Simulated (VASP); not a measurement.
The system is ZnCdSeS.

```
Cd Se Zn S
1.0
     4.10752    0.00000    0.00000
    -2.05376    3.55722    0.00000
     0.00000    0.00000    6.82765
Cd Se Zn S
1 1 1 1
Direct
  0.00000 0.00000 0.51697
  0.33333 0.66667 0.35357
  0.33333 0.66667 0.98950
  0.00000 0.00000 0.89196
```

The cell comes from a database or a generator and needn't be the stable form of this composition.

```yaml
Program: VASP 6.6.1
Task: single point
Functional: PBE
Potentials_or_basis: VASP PAW PBE potentials, release 64 (Cd, Se, Zn, S)
Cutoff: 520 eV
k_mesh: 8 × 8 × 4
Occupations: fermi-dirac, width 0.05 eV
Spin: no spin polarisation
```

On this cell: pressure -0.2 GPa; largest force 0.036 eV/Å; band gap on the k mesh 0.58 eV, direct.

The same run follows on a disturbed copy (atoms moved at random, drawn with an rms of 0.05 Å):

```
Cd Se Zn S
1.0
     4.10752    0.00000    0.00000
    -2.05376    3.55722    0.00000
     0.00000    0.00000    6.82765
Cd Se Zn S
1 1 1 1
Direct
  0.99443 0.99756 0.51566
  0.33883 0.65544 0.34964
  0.33249 0.67031 0.98851
  0.00869 0.01029 0.89016
```

What does the disturbed cell give?

The energy moves by +4.0 meV/atom; pressure -0.2 GPa; largest force 0.360 eV/Å; band gap on the k mesh 0.55 eV, direct.

Forces on the atoms (eV/Å):
```
Cd   0.286 -0.130 -0.014
Se  -0.304  0.176  0.079
Zn   0.078  0.064 -0.039
S   -0.059 -0.110 -0.025
```

Stress tensor (GPa, compression positive):
```
-0.79  0.62  0.48
 0.62  0.14 -0.14
 0.48 -0.14  0.12
```

Time and hardware: of two timed runs behind this (PBE single point; inputs of 4 atoms), the shorter took 50 s of wall time and the longer 3 min, on one MPI rank of AMD EPYC 9R45 (Zen 5). Launch command: `mpirun -np 1 vasp_std > vasp.out`. The hosts were shared with other jobs.
